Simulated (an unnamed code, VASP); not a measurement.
# BN in two plane-wave programs, part 2 of 2

Wanted: the spread between two codes on one cell, functional and k mesh. The cell is taken from a series of runs on this material, whose earlier steps may have relaxed, scaled, displaced or heated it; both programs get it as it stands.

VASP 6.6.1 and the unnamed code.

So far. Step 3 (VASP: single point, PBEsol, pair 1): The run ends at a pressure of 2.43 GPa.

### Step 5. VASP: single point, PBEsol, pair 2

Level of this step: PBEsol; plane waves and PAW (N, B) (VASP).

A single point takes one fixed geometry, so differences don't come from the geometry; what else differs is listed under the comparison. The cell compared in this pair holds 35.87 Å³, against 34.71 Å³ for the pair before.

INCAR

```
SYSTEM = BN
PREC = Accurate
ENCUT = 520
EDIFF = 1E-06
NELM = 120
ISMEAR = 0
SIGMA = 0.01
LREAL = .FALSE.
ALGO = Normal
GGA = PS
NBANDS = 14
LORBIT = 11
LWAVE = .FALSE.
LCHARG = .FALSE.
ISIF = 2
LASPH = .TRUE.
GGA_COMPAT = .FALSE.
EFERMI = MIDGAP
```

POSCAR

```
BN
1.0
    2.4982400000      0.0000000000      0.0000000000
   -1.2491200000      2.1635393048      0.0000000000
    0.0000000000      0.0000000000      6.6357000000
N B
2 2
Direct
    0.6666666666      0.3333333332      0.2500000000
    0.3333333332      0.6666666666      0.7500000000
    0.6666666666      0.3333333332      0.7500000000
    0.3333333332      0.6666666666      0.2500000000
```

KPOINTS

```
Automatic mesh
0
Gamma
10 10 4
0 0 0
```

Potentials, in the order of the species: N and B (PBE family, release 64).

Started as:

```console
$ mpirun -np 1 vasp_std
```

Numbers of over 12 decimals in the logs are rounded to 6 here.

Log:

```text
[banner, memory and clock lines left out]
running    1 mpi-ranks, on    1 nodes
[...]
[... a notice as in an earlier step ...]

 LDA part: xc-table for (Slater+PW92), standard interpolation
 POSCAR, INCAR and KPOINTS ok, starting setup
[...]
entering main loop
       N       E                     dE             d eps       ncg     rms          rms(c)
DAV:   1     0.531843687872E+02    0.53184E+02   -0.81191E+03  1184   0.106E+03
DAV:   2    -0.361988211056E+02   -0.89383E+02   -0.80269E+02  1672   0.239E+02
DAV:   3    -0.400088759986E+02   -0.38101E+01   -0.37910E+01  1548   0.503E+01
DAV:   4    -0.400394643269E+02   -0.30588E-01   -0.30583E-01  1398   0.491E+00
[...]
DAV:  11    -0.365629188627E+02   -0.75539E-04   -0.75359E-05  1422   0.742E-02    0.211E-02
DAV:  12    -0.365629231578E+02   -0.42951E-05   -0.19623E-05  1284   0.341E-02    0.234E-03
DAV:  13    -0.365629232343E+02   -0.76522E-07   -0.59830E-07  1182   0.648E-03
   1 F= -.36562923E+02 E0= -.36562923E+02  d E =0.000000E+00
```

Parts of OUTCAR (step 5):

```text
  Total        0.7372630      0.7372630      0.1806376      0.0000000      0.0000000      0.0000000
  in kB       32.9342147     32.9342147      8.0692464      0.0000000      0.0000000      0.0000000
  external PRESSURE =      24.6458920 kB  Pullay stress =       0.0000000 kB

 POSITION                                       TOTAL-FORCE (eV/Angst)
 -----------------------------------------------------------------------------------
      1.24912      0.72118      1.65892        -0.000000     -0.000000      0.000000
     -0.00000      1.44236      4.97677         0.000000      0.000000      0.000000
      1.24912      0.72118      4.97677         0.000000     -0.000000     -0.000000
     -0.00000      1.44236      1.65892        -0.000000     -0.000000     -0.000000
 -----------------------------------------------------------------------------------
    total drift:                                0.000000      0.000000      0.000000

  FREE ENERGIE OF THE ION-ELECTRON SYSTEM (eV)
  ---------------------------------------------------
  free  energy   TOTEN  =       -36.5629232343 eV

  energy  without entropy=      -36.5629232343  energy(sigma->0) =      -36.56292323

[... 1 part as in an earlier step ...]

[... 2 further parts left out ...]
[key lines of the parts left out:]
E-fermi :   4.3352
```

The run ends at a pressure of 2.46 GPa.

### Step 6. The unnamed code: single point, PBEsol, pair 2

The same cell, functional and mesh now go to the unnamed code, which takes its cutoff from its data sets.

The cell is taken from a series of runs on this material, whose earlier steps may have relaxed, scaled, displaced or heated it; both programs get it as it stands.

input.yaml

```yaml
crystal:
  lattice:
    - [2.49824, 0.0, 0.0]
    - [-1.24912, 2.1635393048, 0.0]
    - [0.0, 0.0, 6.6357]
  atoms:
    - { symbol: "N", position: [0.6666666667, 0.3333333333, 0.25] }
    - { symbol: "N", position: [0.3333333333, 0.6666666667, 0.75] }
    - { symbol: B, position: [0.6666666667, 0.3333333333, 0.75] }
    - { symbol: B, position: [0.3333333333, 0.6666666667, 0.25] }
kpoints:
  mp_grid: { grid: [10, 10, 4] }
  band_path:
    path:
      - [[0.0, 0.0, 0.0], [0.5, 0.0, 0.0], [0.33333333, 0.33333333, 0.0], [0.0, 0.0, 0.0], [0.0, 0.0, 0.5], [0.5, 0.0, 0.5], [0.33333333, 0.33333333, 0.5], [0.0, 0.0, 0.5]]
      - [[0.5, 0.0, 0.5], [0.5, 0.0, 0.0]]
      - [[0.33333333, 0.33333333, 0.0], [0.33333333, 0.33333333, 0.5]]
    npoints: 6
scf:
  occupations: { method: fixed }
  n_extra_bands: 8
hamiltonian:
  xc: pbesol
  pseudopotentials: { kind: all_electron, lapw: {} }
output:
  optics:
    e_range: [0, 14]
    de: 0.025
    sigma: 0.1
    nscf_kmesh: { grid: [21, 21, 7] }
    kdotp_interpolation: auto
    bands: { spectra_wanted_up_to: 14 }
  write_bands: true
```

Started as:

```console
$ dft run input.yaml --threads 4 --pin off --max-ram 8192MiB --backend cpu --events-out ev --progress --plain --runs-dir out
```

Log:

```text
LAPW: plane waves up to 12.793 Å⁻¹, error target 2.5e-4 eV per atom; small_component_spin mean_spin; B in spheres of 0.686 Å, 5 of its electrons in bands, Dirac shells []; N in spheres of 0.756 Å, 7 of its electrons in bands, Dirac shells [] (how accurate: hamiltonian.pseudopotentials.lapw.basis_error, Limitations)
[...]
--- Band table (eV; the first three rows and the last of 42) ---
  k-point 0: bands = [... 8 lower, 3.5906, 3.5906, 3.6280, 3.6280, 9.9580, 15.1039, 16.4611, 16.4611, ... 4 higher]
  k-point 1: bands = [... 8 lower, 3.5960, 3.5960, 3.6225, 3.6225, 10.6737, 14.2022, 16.4791, 16.4791, ... 4 higher]
  k-point 2: bands = [... 8 lower, 3.6092, 3.6092, 3.6092, 3.6092, 12.3730, 12.3730, 16.5233, 16.5233, ... 4 higher]
  k-point 41: bands = [... 8 lower, -1.9252, -1.9252, 4.6989, 4.6989, 9.6485, 9.6485, 16.8098, 16.8098, ... 4 higher]
[key lines of the parts left out:]
SCF converged after 8 iterations
Free energy (F): -4320.399173 eV
Fermi energy:    4.938554 eV
```

Wall time 76 s (4 threads of Intel Xeon at 2.50GHz (Skylake/Cascade Lake), shared host); peak memory 0.68 GiB.

### Step 7. Comparison

What differs besides the data sets and the points named for the pairs above, as far as they apply: the data sets hold 24 valence electrons in the unnamed code (on its all-electron LAPW files) and 16 in VASP; the unnamed code takes its cutoff from its data sets, VASP runs at 520 eV. Total energies have different zeros and are not compared.

Both answers:

| quantity | unnamed code | VASP | difference |
| --- | --- | --- | --- |
| gap on the k mesh (eV) | 4.140 | 4.134 | +0.006 |

A gap on the mesh is an upper bound, since the band edges may lie between its points.

### Step 8. Summary of results

| Property | Result |
| --- | --- |
| difference in gap on the k mesh (single point, PBEsol, pair 1) | 0.0073 eV |
| difference in gap on the k mesh (single point, PBEsol, pair 2) | 0.0057 eV |

**Reading.** The difference in gap on the k mesh is 0.0073 eV (single point, PBEsol, pair 1), within the 0.08 eV picked in this series as the mark of a large difference. The data sets hold unlike numbers of valence electrons (24 in the unnamed code and 16 in VASP), so part of the differences may come from the potentials. How closely two codes agree says nothing of how well the functional describes the real material.

[Lines on the potential files, build, host, timing and source positions are cut from VASP's logs without a mark.]

[Logs are printed without paths, hosts, clocks, repeated set-up lines and the standing remarks that a program may print on its own settings, such as how far it seeks lower states.]

[Hosts, paths, dates, database ids (printed as entryN), source tags and the programs' standing remarks are cut or masked in the printed files.]

[VASP runs that did not converge can be left out without a line of their own.]
